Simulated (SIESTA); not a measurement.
The system is SnSb (Stistaite).

```
Sb Sn
1.0
     2.15341    1.24327    3.57375
    -2.15341    1.24327    3.57375
     0.00000   -2.48655    3.57375
Sb Sn
1 1
Direct
  0.50000 0.50000 0.50000
  0.00000 0.00000 0.00000
```

- Program: SIESTA 5.4.2
- Task: relaxation of cell and atoms
- Functional: B86bPBE
- Potentials or basis: SG15 1.2 NC or PseudoDojo by element (PBE files)
- Basis: SZ (energy shift 0.01 Ry)
- Grid cutoff: 750 Ry
- Energy shift: 0.01 Ry
- k mesh: 6 × 6 × 6
- Occupations: fermi-dirac, width 0.05 eV
- Spin: no spin polarisation

At the start: pressure 4.4 GPa; volume 28.70 Å³/atom.

Question: Where does the relaxation end?

Answer: Over 7 steps the energy falls by 28.4 meV/atom and the volume is 30.84 Å³/atom (+7.4 %); space group Fm-3m (No. 225, to 0.05 Å).

Step by step:
| step | energy change (eV) | largest force (eV/Å) | pressure (GPa) | volume (Å³) |
| --- | --- | --- | --- | --- |
| 1 | 0.0000 | 0.0000 | 4.40 | 57.41 |
| 2 | -0.0060 | 0.0000 | 4.13 | 57.63 |
| 3 | -0.0555 | 0.0000 | 0.27 | 61.36 |
| 4 | -0.0478 | 0.0000 | 1.52 | 60.01 |
| 5 | -0.0492 | 0.0000 | 1.38 | 60.15 |
| 6 | -0.0567 | 0.0000 | -0.09 | 61.80 |
| 7 | -0.0568 | 0.0000 | 0.01 | 61.68 |

Final structure:
```yaml
crystal:
  lattice:
    - [2.21730, 1.28016, 3.62151]
    - [-2.21730, 1.28016, 3.62151]
    - [0.00000, -2.56032, 3.62151]
  atoms:
    - { symbol: Sb, position: [0.50000, 0.50000, 0.50000] }
    - { symbol: Sn, position: [0.00000, 0.00000, 0.00000] }
```

Caveat: the basis has no polarisation orbitals; the potentials were made for another functional, which shifts forces and pressure; the basis of atomic orbitals isn't converged, which shifts pressures, moduli and gaps.

Timing: the B86bPBE cell relaxation behind this (2 atoms in its input) took 35 s of wall time on one thread of Arm Neoverse V1. Launch command: `siesta < SnSb.fdf > SnSb.out 2>&1`. The host was shared, so the time is rough.
